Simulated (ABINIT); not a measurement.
Input of an ABINIT 10.8.3 (patched build) run:

File run.abi:

```
# Pseudopotentials
pp_dirpath "./"
pseudos "Hg.GGA_PBE-JTH.xml, S.GGA_PBE-JTH.xml"

# Structure
acell 7.4582533622 7.4582533622 7.4582533622
rprim
     0.0000000000     0.7071067812     0.7071067812
     0.7071067812     0.0000000000     0.7071067812
     0.7071067812     0.7071067812     0.0000000000
ntypat 2
znucl 80 16
natom 2
typat 1 2
xcart
     0.0335307030    -0.0646512878    -0.0380503337
     5.2571216523     5.3155393303     5.2597690907
chkprim 0
chksymtnons 0
tolsym 1.0e-6

# Plane-wave basis
ecut 544.227725 eV
pawecutdg 40.0
pawxcdev 0

# k points
kptopt 1
ngkpt 8 8 8
nshiftk 1
shiftk 0.0 0.0 0.0

# Exchange and correlation
ixc 11

# Bands and occupations
nband 13
occopt 3
tsmear 0.05 eV

# SCF cycle
nstep 100
tolvrs 1.0e-9

# Output
iomode 3
prtwf 0
prteig 0
prtebands 0
enunit 2
prtden 1
prtvha 1
prtvclmb 1
prtpot 1
```

Potentials or basis: JTH PAW PBE v2.0.

Launch:

```bash
$ abinit run.abi > log 2>&1
```

Question: Predict the pressure.

Answer: -0.5 GPa.

Question: What does it give for the band gap on the k mesh?

Answer: None (metal or under the smearing width).

Question: What does it give for the largest force?

Answer: 0.095 eV/Å.

Stress tensor (GPa, compression positive):
```
-0.50  0.03  0.00
 0.03 -0.33 -0.01
 0.00 -0.01 -0.54
```

Spin-orbit coupling is left out, which matters for the levels of Hg.

Cost: the PBE single point behind this (2 atoms in its input) needed 1.8 min of wall time on one thread of AMD EPYC 9R45 (Zen 5). The host was shared with other jobs.
